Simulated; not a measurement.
NiO2:

```
Ni O
1.0
     2.79878    0.00000    0.00000
    -1.39939    2.42382    0.00000
     0.00000    0.00000    4.61827
Ni O
1 2
Direct
  0.00000 0.00000 0.50000
  0.33333 0.66667 0.29396
  0.66667 0.33333 0.70604
```

The cell comes from a database or a generator and needn't be the stable form of this composition.

Base run:

| Quantity | Value |
| --- | --- |
| Program | unnamed code |
| Functional | PBE |
| Potentials or basis | built-in PAW |
| Cutoff | 420 eV (not typed: the program's choice for these potentials) |
| k mesh | 11 × 11 × 6 |
| Occupations | fermi-dirac, width 0.05 eV |
| Spin | collinear spin, ferromagnetic start |
| Starting moments | [1.0, 0.0, 0.0] μB |

Its results: band gap on the k mesh 0.96 eV, indirect (least direct gap 1.22 eV); pressure 2.9 GPa; net moment 0.00 μB per cell; largest force 0.042 eV/Å.

Question: The run is repeated on the same cell with these changes: functional from PBE to RPBE. What comes out?

Answer: Band gap on the k mesh 1.01 eV, indirect (least direct gap 1.26 eV); pressure 8.0 GPa; net moment 0.00 μB per cell; largest force 0.208 eV/Å.

RPBE binds less tightly than PBE, so the same cell stands under more pressure.

Caveats: the starting moments weren't kept; the PAW data sets come from PBE, with cores solved anew for the run's functional, which leaves a small shift of forces and pressure (some runs).

A k mesh can miss the band edges.

Wall times with 3 atoms in the input: PBE band structure, 15 s; RPBE band structure, 17 s. They ran on 2 threads of Intel Xeon at 2.5 GHz (Skylake/Cascade Lake). Launch command: `dft run input.yaml --threads 2 --pin off --max-ram 5632MiB --backend cpu --events-out ev --progress --plain --runs-dir out`. Each time covers all that its run computed. The hosts were shared, and the program was a development build.
